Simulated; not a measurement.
## Calculated XPS core lines for AlBO₃

Cell: a structure deposited in the COD, its atoms then relaxed with PBE in this cell, repeated to a supercell; a hole's nearest image is 6.9 Å away.

Space group R-3c:H (No. 167); a = 4.4638, c = 13.7450 Å, γ = 120.00°.

| site | Wyckoff | site symmetry | x | y | z |
| --- | --- | --- | --- | --- | --- |
| Al1 | 6b | -3. | 0.0000 | 0.0000 | 0.5000 |
| B9 | 6a | 32 | 0.0000 | 0.0000 | 0.7500 |
| O17 | 18e | .2 | 0.0242 | 0.6667 | 0.4167 |

One atom of each set is listed; the run and its k-mesh use a cell of 40 atoms with edges of 6.90, 6.90, 6.90 Å.

Level of theory: DFT, PBE, plane waves and PAW, scalar-relativistic, 420 eV cutoff, Γ-centred 3×3×3 k-points, fixed occupations.

Each value is a total-energy difference between the cell with one core hole and the ground state (ΔSCF), counted from the top of the valence band. The cell with the hole is spin-polarised, as the shell with the hole is left with one unpaired spin. The periodic images are corrected with the calculated ε∞ = 3.31, 3.31, 3.02.

Q: What binding energies does the calculation give for Al 2p, B 1s, O 1s?

A: 

| line | atom | first shell | E_B (eV) | j = l + ½ / j = l − ½ (eV) |
| --- | --- | --- | --- | --- |
| Al 2p | 1 | 6 O at 1.92 Å | 72.7 | 72.6 / 73.0 |
| B 1s | 9 | 3 O at 1.38 Å | 189.3 | – |
| O 1s | 17 | 1 B at 1.38 Å, 2 Al at 1.92 Å; also 2 Al at 3.14 Å | 528.9 | – |

For p, d and f shells E_B is the weighted mean of the two lines, whose splitting comes from the free atom's Dirac orbitals.

The program doubts some values: the potential far from the hole hasn't levelled off. Absolute PBE values can be off by an eV or more. Multiplets, satellites and widths aren't calculated.

The cell isn't at the calculated equilibrium (pressure 7 GPa in the ground-state run).

Hardware: 1 thread of Arm Neoverse V1 (aarch64; 8 cores open to the job, memory cap 3.0 GiB, no GPU), a shared host with a load of 0.3 a core. Wall time 6.1 min, CPU time 6.1 min, peak memory 1.1 GiB.
